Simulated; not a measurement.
# Property card for CaAu₅

Computed with an electronic-structure code, DFT PBE, scalar-relativistic, plane waves, PAW.

Settings: cutoff 420 eV, Γ-centred mesh 8×8×8 on the computed 6-atom cell, Gaussian smearing of 0.10 eV; no spin polarisation.

The structure is relaxed at this level of theory with its symmetry kept. Whether it is the stable form of this composition wasn't checked.

Space group F-43m (No. 216). a = 7.864 Å, b = 7.864 Å, c = 7.864 Å, α = 90.00°, β = 90.00°, γ = 90.00°
```tsv
atom	site	symmetry	x	y	z
Ca	4a	-43m	0.0000	0.0000	0.0000
Au	4c	-43m	0.2500	0.2500	0.2500
Au	16e	.3m	0.1247	0.3753	0.8753
```

(1) Formation energy from the elements' standard states (uncorrected)?

(2) Density of states at the Fermi level?

(3) Bulk modulus?

(4) Its pressure derivative?

(5) Bader charges (e)?

Spin-orbit coupling is left out, which matters for the bands of heavy elements.

Results:

(1) -0.424 eV/atom.

(2) 1.54 states/eV per cell.

(3) 101 GPa.

(4) 5.6.

(5) Ca (1 in the cell) 1.46, Au (1 in the cell) -0.33, Au (4 in the cell) -0.28.

Cost: 11 of the runs behind this took 4 s to 2.5 min of wall time each (median 42 s), on one thread of Arm Neoverse V1 or Arm Neoverse V2 (where recorded). Some hosts were shared, and the program was a development build.
